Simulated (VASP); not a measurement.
Runs of VASP 6.6.1 on MgO2. It takes space group Pa-3 (No. 205, cubic). The conventional cell has a = 4.829 Å, b = 4.829 Å, c = 4.829 Å, α = 90.00°, β = 90.00°, γ = 90.00°. Mg (site symmetry -3) is surrounded by 6 O at 2.07 Å. Around O (site symmetry 3) lie 1 O at 1.50 Å. The cell is a database's computed one.

```tsv
task	level	potentials or basis	cell	cutoff (eV)	smearing	gap on the mesh (eV)	pressure (GPa)	relaxed volume (Å³/atom)
band structure	RPBE	VASP PAW PBE potentials, release 64 (Mg, O)	as given	520	fermi-dirac 0.05 eV	(b)	-	-
relaxation of cell and atoms	PBE	VASP PAW PBE potentials, release 64 (Mg, O)	relaxed	600	fermi-dirac 0.05 eV	(a)	0.0	9.72
band structure	PBEsol	VASP PAW PBE potentials, release 64 (Mg, O)	as given	520	fermi-dirac 0.05 eV	3.85	-	-
band structure	LDA	VASP PAW LDA potentials, release 64 (Mg, O)	as given	520	fermi-dirac 0.05 eV	3.77	-	-
relaxation of cell and atoms	RPBE	VASP PAW PBE potentials, release 64 (Mg, O)	relaxed	600	fermi-dirac 0.05 eV	(d)	0.1	10.07
band structure	PBE	VASP PAW PBE potentials, release 64 (Mg, O)	as given	520	fermi-dirac 0.05 eV	3.95	-	-
single point	PBE	VASP PAW PBE potentials, release 64 (Mg, O)	as given	520	gaussian 0.011 eV	3.95	5.3	-
relaxation of cell and atoms	PBEsol	VASP PAW PBE potentials, release 64 (Mg, O)	relaxed	600	fermi-dirac 0.05 eV	3.90	0.0	9.41
relaxation of cell and atoms	LDA	VASP PAW LDA potentials, release 64 (Mg, O)	relaxed	600	fermi-dirac 0.05 eV	(c)	0.0	8.99
```

Alike in all rows: no spin polarisation; k mesh 6 × 6 × 6.

Estimate the missing entries.

(a) 3.81; (b) 4.05; (c) 4.03; (d) 3.78.

Caveats: the PAW data sets were made with another functional, which shifts forces and pressure a little (some runs).

A k mesh can miss the band edges.

Timing: 9 timed runs behind this (inputs of 12 atoms) took 92 s to 4.1 min of wall time each (median 2.7 min), on one MPI rank of Intel Xeon 6975P-C (Granite Rapids). Of these: PBE single point, 92 s; RPBE band structure, 2.6 min; PBEsol cell relaxation, 2.7 min; PBE cell relaxation, 3.9 min; LDA band structure, 3.9 min; LDA cell relaxation, 4.1 min. Launch command: `mpirun -np 1 vasp_std > vasp.out`. The times give a sense of scale, and aren't a controlled comparison. The hosts were shared with other jobs, which can slow a run.
